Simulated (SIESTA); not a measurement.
# AlAs (F-43m) in SIESTA: notebook, part 2 of 2

SIESTA 5.4.2.

## 4. Band structure, PBE

File run.py:

```python
from ase import Atoms
from ase.calculators.siesta import Siesta
from ase.units import Ry, GPa

atoms = Atoms(
    ['As', 'Al'],
    cell=[
        [0.0, 2.8304, 2.8304],
        [2.8304, 0.0, 2.8304],
        [2.8304, 2.8304, 0.0],
    ],
    scaled_positions=[
        [0.75, 0.75, 0.75],
        [0.0, 0.0, 0.0],
    ],
    pbc=True,
)

fdf = {
    'SCFMustConverge': False,
    'OccupationFunction': 'FD',
    'ElectronicTemperature': '0.05 eV',
    'MaxSCFIterations': '120',
    'SCF.Mixer.Method': 'Pulay',
    'SCF.Mixer.Weight': '0.25',
    'SCF.Mixer.History': '8',
    'SCF.DM.Tolerance': '5.0e-05',
    'SCF.H.Tolerance': '1.0e-03 eV',
    'WriteForces': 'true',
    'Charge.Mulliken': 'end',
    'BandLinesScale': 'ReciprocalLatticeVectors',
    'BandLines': ['  1    0.000000   0.000000   0.000000  \\Gamma', ' 12    0.500000   0.000000   0.500000  X', '  6    0.500000   0.250000   0.750000  W', '  4    0.375000   0.375000   0.750000  K', ' 13    0.000000   0.000000   0.000000  \\Gamma', ' 11    0.500000   0.500000   0.500000  L', '  8    0.625000   0.250000   0.625000  U', '  4    0.500000   0.250000   0.750000  W', '  9    0.500000   0.500000   0.500000  L', '  8    0.375000   0.375000   0.750000  K', '  1    0.625000   0.250000   0.625000  U', '  4    0.500000   0.000000   0.500000  X'],
}
calc = Siesta(
    label="AlAs",
    command="siesta < PREFIX.fdf > PREFIX.out",
    pseudo_path="pseudos",
    pseudo_qualifier="",
    xc=('GGA', 'PBE'),
    basis_set="DZP",
    mesh_cutoff=500 * Ry,
    energy_shift=0.005 * Ry,
    kpts=[8, 8, 8],
    spin="non-polarized",
    fdf_arguments=fdf,
)
atoms.calc = calc

print(f"energy = {atoms.get_potential_energy():.6f} eV")
free = atoms.get_potential_energy(force_consistent=True)
print(f"free energy = {free:.6f} eV")
print("forces (eV/A):")
print(atoms.get_forces(apply_constraint=False).round(6))
print("stress (GPa, Voigt order, tension positive):", (atoms.get_stress() / GPa).round(4))
```

Potentials or basis: PseudoDojo 0.4 standard (PBE files), DZP (energy shift 0.005 Ry).

Started as:

```sh
$ python run.py
```

Standard output:

```text
Job completed
energy = -2949.515619 eV
free energy = -2949.515619 eV
forces (eV/A):
[[ 0.000117  0.000117  0.000117]
 [-0.000117 -0.000117 -0.000117]]
stress (GPa, Voigt order, tension positive): [-3.0367 -3.0367 -3.0367 -0.0187 -0.0187 -0.0187]
```

AlAs.fdf:

```text
SystemName	AlAs
SystemLabel	AlAs

%block BandLines
  1    0.000000   0.000000   0.000000  \Gamma
 12    0.500000   0.000000   0.500000  X
  6    0.500000   0.250000   0.750000  W
  4    0.375000   0.375000   0.750000  K
 13    0.000000   0.000000   0.000000  \Gamma
 11    0.500000   0.500000   0.500000  L
  8    0.625000   0.250000   0.625000  U
  4    0.500000   0.250000   0.750000  W
  9    0.500000   0.500000   0.500000  L
  8    0.375000   0.375000   0.750000  K
  1    0.625000   0.250000   0.625000  U
  4    0.500000   0.000000   0.500000  X
%endblock BandLines
BandLinesScale	ReciprocalLatticeVectors
Charge.Mulliken	end
ElectronicTemperature	0.05 eV
MaxSCFIterations	120
OccupationFunction	FD
SCF.DM.Tolerance	5.0e-05
SCF.H.Tolerance	1.0e-03 eV
SCF.Mixer.History	8
SCF.Mixer.Method	Pulay
SCF.Mixer.Weight	0.25
SCFMustConverge	False
WriteForces	true

Spin	non-polarized
XC.functional	GGA
XC.authors	PBE

MeshCutoff	6802.846506091811	eV
PAO.EnergyShift	0.06802846506091811	eV

NumberOfSpecies	2
NumberOfAtoms	2
%block ChemicalSpecieslabel
    1 33 As.1 As.1.psml
    2 13 Al.2 Al.2.psml
%endblock ChemicalSpecieslabel

%block PAO.BasisSizes
    As.1	DZP
    Al.2	DZP
%endblock PAO.BasisSizes

LatticeConstant	1.0 Ang
%block LatticeVectors
    0.0 2.8304 2.8304
    2.8304 0.0 2.8304
    2.8304 2.8304 0.0
%endblock LatticeVectors
AtomicCoordinatesFormat	Ang
%block AtomicCoordinatesAndAtomicSpecies
    4.2456 4.2456 4.2456 1
    0.0 0.0 0.0 2
%endblock AtomicCoordinatesAndAtomicSpecies
%block DM.InitSpin
%endblock DM.InitSpin

#KPoint grid
%block kgrid_Monkhorst_Pack
     8       0       0  0.0
     0       8       0  0.0
     0       0       8  0.0
%endblock kgrid_Monkhorst_Pack
```

AlAs.out:

```text
Version         : 5.4.2

                           ***********************
                           *  WELCOME TO SIESTA  *
                           ***********************

 NOTE: Siesta V5 introduces some new defaults for basis-set generation
 NOTE: which might lead to slightly different numerical results.
 NOTE: Please see the manual for full details and compatibility measures.

reinit: Reading from standard input
reinit: Dumping input in INPUT_TMP.93741
************************** Dump of input data file ****************************
SystemName	AlAs
SystemLabel	AlAs
%block BandLines
  1    0.000000   0.000000   0.000000  \Gamma
 12    0.500000   0.000000   0.500000  X
  6    0.500000   0.250000   0.750000  W
  4    0.375000   0.375000   0.750000  K
 13    0.000000   0.000000   0.000000  \Gamma
 11    0.500000   0.500000   0.500000  L
  8    0.625000   0.250000   0.625000  U
  4    0.500000   0.250000   0.750000  W
[... 712 lines left out ...]
    Basis Pressure for species 1(As.1) :      0.2000000 GPa
    Basis Pressure for species 2(Al.2) :      0.2000000 GPa

    Orbital volume contribution        =           2.308775 eV
    (Free)E + p_basis*V_orbitals       =       -2947.206844 eV
    (Free)Eharris+ p_basis*V_orbitals  =       -2947.206844 eV

mulliken: Atomic and Orbital Populations:

Species: As.1
Atom  Qatom  Qorb
               4s      4s      4py     4pz     4px     4py     4pz     4px
               3dxy    3dyz    3dz2    3dxz    3dx2-y2 4dxy    4dyz    4dz2
               4dxz    4dx2-y2
   1 14.554   1.392   0.186   0.274   0.274   0.274   0.664   0.664   0.664
              2.003   2.003   2.004   2.003   2.004   0.033   0.033   0.025

              0.033   0.025

Species: Al.2
Atom  Qatom  Qorb
               3s      3s      3py     3pz     3px     3py     3pz     3px
               3Pdxy   3Pdyz   3Pdz2   3Pdxz   3Pdx2-y2
   2  3.446   0.747   0.251   0.241   0.241   0.241   0.327   0.327   0.327
              0.167   0.167   0.121   0.167   0.121

mulliken: Qtot =       18.000

Mulliken Atomic Populations:
Atom #   charge [q] valence [e]  Species
     1     0.445902   14.554098  As.1
     2    -0.445902    3.445902  Al.2
 Total    -0.000000

Job completed
```

What came out:

* Free energy: -2949.5156 eV
* Pressure: 3.0 GPa
* Band gap on the k mesh: 1.62 eV, indirect (least direct gap 2.30 eV)
* Band gap along the path: 1.62 eV, indirect (least direct gap 2.30 eV)

Levels at the corners of the path, in eV from the valence-band top:
| point | band 7 | band 8 | band 9 | band 10 | band 11 | band 12 |
| --- | --- | --- | --- | --- | --- | --- |
| Γ | 0.00 | 0.00 | 0.00 | 2.30 | 4.66 | 4.66 |
| X | -5.44 | -2.18 | -2.18 | 1.62 | 2.63 | 10.50 |
| W | -5.09 | -3.19 | -2.82 | 4.53 | 6.01 | 6.02 |
| K | -5.18 | -3.42 | -1.80 | 2.47 | 5.33 | 8.53 |
| Γ | 0.00 | 0.00 | 0.00 | 2.30 | 4.66 | 4.66 |
| L | -5.59 | -0.82 | -0.82 | 2.38 | 5.09 | 5.09 |
| U | -5.18 | -3.42 | -1.80 | 2.47 | 5.33 | 8.53 |
| W | -5.09 | -3.19 | -2.82 | 4.53 | 6.01 | 6.02 |
| L | -5.59 | -0.82 | -0.82 | 2.38 | 5.09 | 5.09 |
| K | -5.18 | -3.42 | -1.80 | 2.47 | 5.33 | 8.53 |
| U | -5.18 | -3.42 | -1.80 | 2.47 | 5.33 | 8.53 |
| X | -5.44 | -2.18 | -2.18 | 1.62 | 2.63 | 10.50 |

Caveat: semicore shells carry a single zeta, which can move pressures by several GPa and volumes by a few percent; the basis of atomic orbitals isn't converged, which shifts pressures, moduli and gaps. As with any semilocal functional, this PBE gap is likely too small.

## 5. The runs side by side

| task | level | potentials or basis | cell | k mesh | force tolerance | hamiltonian tolerance | density-matrix tolerance | energy shift | gap on the mesh (eV) | pressure (GPa) |
| --- | --- | --- | --- | --- | --- | --- | --- | --- | --- | --- |
| elastic constants | PBEsol | PseudoDojo 0.4 standard (PBEsol files), DZP (energy shift 0.002 Ry; radii capped at 9.5 bohr) | cell relaxed | 6 × 6 × 6 | 0.005 eV/Å | 0.0001 eV | 1e-05 | 0.002 Ry | - | - |
| band structure | vdW-DF-cx | PseudoDojo 0.4 standard (PBE files), DZP (energy shift 0.002 Ry; radii capped at 9.5 bohr) | as given | 8 × 8 × 8 | - | - | - | 0.002 Ry | 1.63 | 2.8 |
| band structure | PBE | PseudoDojo 0.4 standard (PBE files), DZP (energy shift 0.005 Ry) | as given | 8 × 8 × 8 | - | - | - | 0.005 Ry | 1.62 | 3.0 |

Alike in all rows: no spin polarisation; smearing fermi-dirac 0.05 eV; grid cutoff 500 Ry.

Caveats: semicore shells carry a single zeta, which can move pressures by several GPa and volumes by a few percent; the basis of atomic orbitals isn't converged, which shifts pressures, moduli and gaps; the potentials were made for another functional, which shifts forces and pressure (some runs).

Absolute energies hang on the potentials; compare differences alone.
